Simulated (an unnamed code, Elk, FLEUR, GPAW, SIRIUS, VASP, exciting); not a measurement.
## Ta: 7 runs at one level of theory

```
Ta
1.0
    -1.65128    1.65128    1.65128
     1.65128   -1.65128    1.65128
     1.65128    1.65128   -1.65128
Ta
1
Direct
  0.00000 0.00000 0.00000
```

Alike in all runs: task equation of state; functional PBEsol; k mesh 11 × 11 × 11; occupations fermi-dirac, width 0.05 eV; no spin polarisation; no spin-orbit coupling.

```json
{"program and potentials": "GPAW, PAW data sets generated for this functional", "plane-wave cutoff (eV)": "600", "notes": "-", "equilibrium volume (Å³/atom)": "17.66", "bulk modulus (GPa)": "211.8"}
{"program and potentials": "Elk, all-electron APW+lo, large basis", "plane-wave cutoff (eV)": "-", "notes": "-", "equilibrium volume (Å³/atom)": "17.62", "bulk modulus (GPa)": "211.5"}
{"program and potentials": "SIRIUS, PseudoDojo 0.4.1 PBEsol standard (scalar relativistic)", "plane-wave cutoff (eV)": "807", "notes": "-", "equilibrium volume (Å³/atom)": "17.64", "bulk modulus (GPa)": "211.6"}
{"program and potentials": "exciting, all-electron LAPW+lo, shipped species files, valence relativity iora*", "plane-wave cutoff (eV)": "-", "notes": "-", "equilibrium volume (Å³/atom)": "17.62", "bulk modulus (GPa)": "209.0"}
{"program and potentials": "unnamed code, all-electron LAPW, scalar-relativistic", "plane-wave cutoff (eV)": "-", "notes": "-", "equilibrium volume (Å³/atom)": "17.62", "bulk modulus (GPa)": "211.3"}
{"program and potentials": "VASP, PBE PAW files Ta_pv, 520 eV", "plane-wave cutoff (eV)": "520", "notes": "potentials made for PBE", "equilibrium volume (Å³/atom)": "17.65", "bulk modulus (GPa)": "213.9"}
{"program and potentials": "FLEUR, all-electron, FLAPW", "plane-wave cutoff (eV)": "-", "notes": "-", "equilibrium volume (Å³/atom)": "17.62", "bulk modulus (GPa)": "212.6"}
```

The equilibrium volume spans 17.62 (exciting, all-electron LAPW+lo, shipped species files, valence relativity iora*) to 17.66 Å³/atom (GPAW, PAW data sets generated for this functional), with all-electron results at 17.62. The bulk modulus spans 209.0 (exciting, all-electron LAPW+lo, shipped species files, valence relativity iora*) to 213.9 GPa (VASP, PBE PAW files Ta_pv, 520 eV), with all-electron results at 209.0 to 212.6. For a metal such a mesh isn't converged, which the comparison doesn't need.

Differences between rows come from potentials, basis sets and numerical settings, since the functional is the same but for its coding. Runs on potential files found faulty are left out.

Wall times: PBEsol equation of state in the unnamed code, 1.7 min on one thread. The hosts were shared, and the unnamed code was a development build.
